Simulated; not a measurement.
## What moves the field gradients of SiO2?

Cell of run 1: a computed structure from the Materials Project (it need not be an observed phase).

Space group P3_221 (No. 154); a = 4.9166, c = 5.4316 Å, γ = 120.00°.

| site | Wyckoff | site symmetry | x | y | z |
| --- | --- | --- | --- | --- | --- |
| Si | 3a | .2. | 0.0000 | 0.4688 | 0.3333 |
| O | 6c | 1 | 0.1445 | 0.7314 | 0.5478 |

One atom of each set is listed.

Relaxed positions (PBE, cell held):

Si (0.0000, 0.4666, 0.3333)
O (0.1372, 0.7268, 0.5528)

All runs are DFT with the program (plane waves and PAW, scalar-relativistic unless spin–orbit coupling is named, Γ-centred meshes, Fermi–Dirac smearing where given) in this cell.

Run 1: PBE, atoms as given; 420 eV, 6×6×5 k-points, smearing 0.01 eV.
Run 2: r2SCAN, atoms as given; 500 eV, 6×6×5 k-points, smearing 0.01 eV.
Run 3: PBE, atoms relaxed; 420 eV, 6×6×5 k-points, smearing 0.01 eV.
Run 4: r2SCAN, at the relaxed atoms; 500 eV, 6×6×5 k-points, smearing 0.01 eV.
Run 5: r2SCAN, atoms relaxed; 500 eV, 6×6×5 k-points, smearing 0.01 eV.

```json
{"run": "1", "Si V_zz (η)": "0.80 (0.60)", "O V_zz (η)": "9.25 (0.20)"}
{"run": "2", "Si V_zz (η)": "0.77 (0.62)", "O V_zz (η)": "9.10 (0.20)"}
{"run": "3", "Si V_zz (η)": "0.70 (0.50)", "O V_zz (η)": "9.39 (0.24)"}
{"run": "4", "Si V_zz (η)": "?", "O V_zz (η)": "?"}
{"run": "5", "Si V_zz (η)": "0.77 (0.53)", "O V_zz (η)": "9.10 (0.20)"}
```

V_zz in 10²¹ V/m².

Task: Estimate the row of run 4.

Result: Si: 0.67 (0.51); O: 9.26 (0.24). It lies nearest to run 3, from whose tensors on these sites it differs by 0.13 at most (largest principal value of the difference, on O). Taken one at a time, the positions of the atoms (as given or relaxed) move the tensors on these sites by up to 0.29 (largest principal value of the change, on O), the functional (r2SCAN with its higher cutoff) by 0.15 (O).

In runs 1, 4 the atoms aren't at the calculated equilibrium (largest force 0.28, 0.29 eV/Å). The cell isn't the equilibrium one in run 1 (calculated pressure 6 GPa), and the entry's cell may itself be off.

Run times: 5 timed runs behind this (inputs of 9 atoms) needed 16 to 84 s of wall time each (median 38 s), on one thread of Arm Neoverse V1. Launch command: `dft run input.yaml --threads 1 --pin off --max-ram 3072MiB --backend cpu --events-out ev --progress --plain --runs-dir out`. The hosts were shared, so the times are rough. The program was a development build.
